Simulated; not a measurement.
The system is SnS.

```
Sn S
1.0
    11.20000    0.00000    0.00000
     0.00000    3.98700    0.00000
     0.00000    0.00000    4.33400
Sn S
4 4
Direct
  0.88060 0.75000 0.88020
  0.61940 0.25000 0.38020
  0.38060 0.75000 0.61980
  0.11940 0.25000 0.11980
  0.14920 0.75000 0.52070
  0.35080 0.25000 0.02070
  0.64920 0.75000 0.97930
  0.85080 0.25000 0.47930
```

Base run:

| Quantity | Value |
| --- | --- |
| Program | unnamed code |
| Functional | r2SCAN |
| Potentials or basis | built-in PAW |
| Cutoff | 500 eV (not typed: the program's choice for these potentials) |
| k mesh | 3 × 7 × 6 |
| Occupations | fermi-dirac, width 0.05 eV |
| Spin | no spin polarisation |

Its results: band gap on the k mesh 1.12 eV, indirect (least direct gap 1.28 eV); pressure 1.1 GPa; largest force 0.097 eV/Å.

Problem. After a change of settings the same cell gave: band gap on the k mesh 0.98 eV, indirect (least direct gap 1.06 eV); pressure 4.2 GPa; largest force 0.178 eV/Å. Which change was it?
A. functional from r2SCAN to RPBE; cutoff from 500 eV (not typed: the program's choice for these potentials) to 420 eV (not typed: the program's choice for these potentials)
B. functional from r2SCAN to PBE; cutoff from 500 eV (not typed: the program's choice for these potentials) to 420 eV (not typed: the program's choice for these potentials); occupations from fermi-dirac, width 0.05 eV to gaussian, width 0.013 eV
C. functional from r2SCAN to PBE; cutoff from 500 eV (not typed: the program's choice for these potentials) to 420 eV (not typed: the program's choice for these potentials)
D. functional from r2SCAN to BLYP; cutoff from 500 eV (not typed: the program's choice for these potentials) to 420 eV (not typed: the program's choice for these potentials)

Solution. A.

r2SCAN gives the wider gap, since meta-GGAs in the generalised Kohn-Sham scheme recover part of the derivative discontinuity.

Caveats: the k mesh misses the band edges, so the gap on the mesh is wider than the one along the path; spin-orbit coupling is left out, which moves the levels of the heavy elements; the PAW data sets come from PBE, with cores solved anew for the run's functional, which leaves a small shift of forces and pressure.

Time and hardware: 8 timed runs behind this (inputs of 8 atoms) took 5.8 to 43 s of wall time each (median 18 s), on 4 threads of Intel Xeon at 2.7 GHz. Among them: PBE single point (3 runs), 5.8 to 8.1 s each; BLYP band structure, 17 s; PBE band structure, 18 s; RPBE band structure, 22 s; r2SCAN band structure, 43 s. Launch command: `dft run input.yaml --threads 4 --pin off --max-ram 11264MiB --backend cpu --events-out ev --progress --plain --runs-dir out`. The times give a sense of scale, and aren't a controlled comparison. The hosts were shared, so the times are rough. The program was a development build.
